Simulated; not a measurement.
## Magnetic orders of HRh

The calculation used DFT PBE, scalar-relativistic, plane waves, PAW.

```
CELL_PARAMETERS angstrom
0.00000 2.01248 2.01248
2.01248 0.00000 2.01248
2.01248 2.01248 0.00000
ATOMIC_POSITIONS crystal
H 0.50000 0.50000 0.50000
Rh 0.00000 0.00000 0.00000
```

```json
{
 "plane-wave cutoff": "420 eV",
 "Γ-centred k-mesh": "18×18×18",
 "occupation rule": "Gaussian smearing, 0.1 eV",
 "list of starting moments (μB, in atom order)": "0 2.5",
 "check for lower electronic states after the SCF": "off"
}
```

Each order was relaxed in cell and atoms. Site moments are spin moments in atom-centred spheres that scale with the neighbour distance. The states are those that the runs reached from these starts; a lower one can exist. No antiferromagnetic start is among these.

```
                          start ends energy above lowest (meV/atom) site moments (μB) gap on mesh (eV) volume (Å³/atom)
                        no spin non-magnetic                            2.00     none over 0.05             metal              8.24
large parallel starting moments ferromagnetic                            0.00           Rh +0.37             metal              8.26
```

Cost: 2 runs of about 0.93 core-minutes in all, on Arm Neoverse V1 (shared hosts).